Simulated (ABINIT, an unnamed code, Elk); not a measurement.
## Cost and result for the band gap of KCl

**What was measured.** The band gap of KCl (Sylvite) (Fm-3m) is reported as 8.68 eV (a printed reference work). The runs below try to reproduce it.

Symmetry: Fm-3m, No. 225, cubic system. The conventional cell has a = 6.293 Å, b = 6.293 Å, c = 6.293 Å, α = 90.00°, β = 90.00°, γ = 90.00°. Around K (site symmetry m-3m) lie 6 Cl at 3.15 Å. Cl (site symmetry m-3m) is surrounded by 6 K at 3.15 Å.

| rung | level | program and potentials | cutoff (eV) | k mesh | task | core time | chip | band gap (eV) | miss (eV) | notes |
| --- | --- | --- | --- | --- | --- | --- | --- | --- | --- | --- |
| GGA | PBEsol | unnamed code, all-electron LAPW, scalar-relativistic | - | 7 × 7 × 7 | band structure | 3.1 s | Intel Xeon 6975P-C Granite Rapids | 5.03 | -3.65 | - |
| GGA | PBEsol | unnamed code, all-electron LAPW, inner shells corrected to Dirac's equation | - | 7 × 7 × 7 | band structure | 3.2 s | Intel Xeon 6975P-C Granite Rapids | 5.03 | -3.65 | - |
| LDA | LDA | Elk, all-electron APW+lo | - | 7 × 7 × 7 | band structure | - | Arm Neoverse V2 | 4.75 | -3.93 | - |
| GGA | PBEsol | Elk, all-electron APW+lo | - | 7 × 7 × 7 | band structure | - | Arm Neoverse V2 | 5.05 | -3.63 | - |
| GGA | PBE | Elk, all-electron APW+lo | - | 7 × 7 × 7 | band structure | - | Arm Neoverse V2 | 5.21 | -3.47 | - |
| model potential | TB-mBJ | Elk, all-electron APW+lo | - | 7 × 7 × 7 | band structure | - | Arm Neoverse V2 | 8.32 | -0.36 | - |
| hybrid | PBE0 | ABINIT, SPMS NC PBE v1.0 | 490 | 6 × 6 × 6 | single point | - | Arm Neoverse V2 | 7.23 | -1.45 | potentials made for PBE |

Times are single runs on shared hosts, so they are rough; meshes, cutoffs and the tasks' sizes weigh on the time. All rows: no spin polarisation. Gaps are the least found on the k mesh or the band path, and a mesh can miss the band edges. The cell comes from a database and isn't always the measured one. Meshes differ between rows, which moves values too. All levels ran on this one cell, unrelaxed unless noted. Meshes are those of the run's cell of 2 atoms unless a note names another. Misses use the values as printed. Runs on faulty files, with rough fits or with known faults for this quantity aren't shown. No row holds spin-orbit coupling.

By rung: LDA 4.75; GGA 5.03 to 5.21; model potential 8.32; hybrid 7.23 (eV). Measured: 8.68 eV (a printed reference work). Closest is TB-mBJ (-0.36 eV), and PBE misses by -3.47 eV on plain settings. LDA and GGA gaps fall short mostly because these functionals lack the derivative discontinuity; the runs are for a static lattice, while measurements hold temperature and zero-point motion.
